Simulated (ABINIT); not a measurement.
AlAs:

```
As Al
1.0
     0.00000    2.83040    2.83040
     2.83040    0.00000    2.83040
     2.83040    2.83040    0.00000
As Al
1 1
Direct
  0.75000 0.75000 0.75000
  0.00000 0.00000 0.00000
```

Base run:

| Property | Result |
| --- | --- |
| Program | ABINIT 10.8.3 (patched build) |
| Functional | PBE |
| Potentials or basis | PseudoDojo NC SR PBE v0.4.1 standard |
| Cutoff | 1143 eV |
| k mesh | 8 × 8 × 8 |
| Occupations | fermi-dirac, width 0.05 eV |
| Spin | no spin polarisation |

Its results: band gap on the k mesh 1.44 eV, indirect (least direct gap 2.05 eV); pressure 2.6 GPa.

After a change of settings the same cell gave: band gap on the k mesh 1.33 eV, indirect (least direct gap 1.96 eV); pressure 2.7 GPa. Which change was it?
A. functional from PBE to OLYP; potentials or basis from PseudoDojo NC SR PBE v0.4.1 standard to JTH PAW PBE v2.0 sp; cutoff from 1143 eV to 544 eV; valence electrons from 18 to 8
B. potentials or basis from PseudoDojo NC SR PBE v0.4.1 standard to JTH PAW PBE v2.0 sp; cutoff from 1143 eV to 544 eV; spin from no spin polarisation to spin-orbit coupling, no magnetisation; valence electrons from 18 to 8
C. functional from PBE to AM05; potentials or basis from PseudoDojo NC SR PBE v0.4.1 standard to JTH PAW PBE v2.0; cutoff from 1143 eV to 544 eV
D. functional from PBE to rPW86PBE; potentials or basis from PseudoDojo NC SR PBE v0.4.1 standard to JTH PAW PBE v2.0; cutoff from 1143 eV to 544 eV

B.

Caveats: this set keeps more shells in the core, which shifts pressures and gaps (some runs).

Time and hardware: 7 timed runs behind this (inputs of 2 atoms) needed 38 s to 3.9 min of wall time each (median 57 s), on one thread of Arm Neoverse V1. Of these: OLYP band structure, 38 s; rPW86PBE band structure, 57 s; AM05 band structure, 61 s; PBE band structure with spin-orbit coupling, 2.7 min; PBE band structure, 3.9 min. Launch command: `abinit run.abi > log 2>&1`. This isn't a like-for-like benchmark. The hosts were shared with other jobs.
